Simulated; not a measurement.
## Relativity in TlI

```
Tl I
1.0
     4.23821    0.00000    0.00000
     0.00000    4.23821    0.00000
     0.00000    0.00000    4.23821
Tl I
1 1
Cartesian
  0.0000 0.0000 0.0000
  2.1191 2.1191 2.1191
```

Atom numbers follow the list: Tl1, I2.

Structure from Materials Project entry mp-23197 (possibly hypothetical), not relaxed further.

One fixed cell is solved with PBE by frozen-core PAW under different relativistic treatments. Pressure is positive in compression.

Numerical set-up: a Γ-centred 6×6×6 k mesh, Fermi–Dirac smearing of 0.01 eV, cutoff 420 eV, no spin polarisation.

Problem. Order the settings by the pressure that they give at this fixed cell, lowest first.
A. with spin–orbit coupling
B. scalar-relativistic

Solution. A (0.44 GPa), B (0.61 GPa).

```tsv
setting	P (GPa)	gap over the k mesh and a high-symmetry path (eV)	lowest level at Γ above −25 eV, from the valence-band top or, without a gap, the Fermi level (eV)
scalar-relativistic	0.61	1.71	-11.64
with spin–orbit coupling	0.44	0.87	-11.75
```

Of two timed runs behind this (inputs of 2 atoms), the shorter took 10 s of wall time and the longer 28 s, on one thread (processor not recorded). The program was a development build.
